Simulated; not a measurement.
SiRu:

```
Ru Si
1.0
     4.70860    0.00000    0.00000
     0.00000    4.70860    0.00000
     0.00000    0.00000    4.70860
Ru Si
4 4
Direct
  0.12941 0.12941 0.12941
  0.37059 0.87059 0.62941
  0.62941 0.37059 0.87059
  0.87059 0.62941 0.37059
  0.83758 0.83758 0.83758
  0.66242 0.16242 0.33758
  0.33758 0.66242 0.16242
  0.16242 0.33758 0.66242
```

The cell comes from a database or a generator and needn't be the stable form of this composition.

Base run:

```yaml
Program: an electronic-structure code
Functional: PBE
Potentials_or_basis: all-electron LAPW, scalar-relativistic
Cutoff: 266 eV
Density_cutoff: 1063 eV
Basis_error_allowed: 0.002 eV/atom
k_mesh: 6 × 6 × 6
Occupations: fermi-dirac, width 0.05 eV
Spin: no spin polarisation
```

Its results: band gap on the k mesh 0.27 eV, indirect (least direct gap 0.34 eV); pressure 4.3 GPa; largest force 0.100 eV/Å.

Task: The run is repeated on the same cell with these changes: functional from PBE to PBEsol. What comes out?

Result: Band gap on the k mesh 0.27 eV, indirect (least direct gap 0.33 eV); pressure -2.4 GPa; largest force 0.045 eV/Å.

PBEsol binds more tightly than PBE, so the same cell stands under less pressure.

A k mesh can miss the band edges.

Not every run made on this cell is shown here.

Wall times with 8 atoms in the input: PBEsol band structure, 73 s; PBE band structure, 77 s. They ran on 4 threads of Intel Xeon at 2.5 GHz (Skylake/Cascade Lake). The times give a sense of scale, and aren't a controlled comparison. The hosts were shared, so the times are rough. The program was a development build.
